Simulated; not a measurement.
Geometry optimisation: input, command and trajectory.

```yaml
crystal:
  lattice:
    - [3.05052548, 0.0, 0.0]
    - [0.0, 3.05052548, 0.0]
    - [0.0, 0.0, 3.05052548]
  atoms:
    - { symbol: Al, position: [0.0, 0.0, 0.0] }
    - { symbol: Pd, position: [0.5, 0.5, 0.5] }
basis:
  ecutwfc: 420
kpoints:
  mp_grid: { grid: [14, 14, 14] }
hamiltonian:
  xc: pbe
scf:
  occupations: { method: gaussian, width: 0.1 }
output:
  forces: true
  stress: true
  eigenvalues: true
  write_density: true
  write_potential: true
  elf: true
  volumetric_format: npy
relax:
  adjacent_minimum: "off"
  f_tol: 0.005
  max_steps: 80
  cell: { stress_tol: 0.05 }
```

```bash
dft run input.yaml --threads 1 --pin off --max-ram 2560MiB --backend cpu --events-out ev --progress --plain --runs-dir out
```

Level of theory: DFT PBE, scalar-relativistic, plane waves, PAW.

Of 4 frames 4 are shown, positions in Å and forces in eV/Å; the SCF threshold varies from step to step. Steps run on the plane waves of an earlier cell, with a Pulay correction in the pressure. The basis is chosen afresh for the last frame, the zero of the energies, and at times for earlier ones too; energy and pressure step there, also at an unchanged geometry.

```xyz
2
Lattice="3.0505 0.0000 0.0000 0.0000 3.0505 0.0000 0.0000 0.0000 3.0505" Properties=species:S:1:pos:R:3:forces:R:3 pbc="T T T" step=1 free_energy_over_end_meV_per_atom=4.57 pressure_GPa=4.14
Al    0.0000    0.0000    0.0000    0.0000    0.0000    0.0000
Pd    1.5253    1.5253    1.5253    0.0000    0.0000    0.0000
2
Lattice="3.0826 0.0000 0.0000 0.0000 3.0826 0.0000 0.0000 0.0000 3.0826" Properties=species:S:1:pos:R:3:forces:R:3 pbc="T T T" step=2 free_energy_over_end_meV_per_atom=0.45 pressure_GPa=-0.94
Al    0.0000    0.0000    0.0000    0.0000    0.0000    0.0000
Pd    1.5413    1.5413    1.5413    0.0000    0.0000    0.0000
2
Lattice="3.0766 0.0000 0.0000 0.0000 3.0766 0.0000 0.0000 0.0000 3.0766" Properties=species:S:1:pos:R:3:forces:R:3 pbc="T T T" step=3 free_energy_over_end_meV_per_atom=0.15 pressure_GPa=-0.04
Al    0.0000    0.0000    0.0000    0.0000    0.0000    0.0000
Pd    1.5383    1.5383    1.5383    0.0000    0.0000    0.0000
2
Lattice="3.0766 0.0000 0.0000 0.0000 3.0766 0.0000 0.0000 0.0000 3.0766" Properties=species:S:1:pos:R:3:forces:R:3 pbc="T T T" step=4 free_energy_over_end_meV_per_atom=0.00 pressure_GPa=-0.04
Al    0.0000    0.0000    0.0000    0.0000    0.0000    0.0000
Pd    1.5383    1.5383    1.5383    0.0000    0.0000    0.0000
```

The run took 10 s on 1 thread of Arm Neoverse V2, on a shared host, peak memory 0.34 GiB.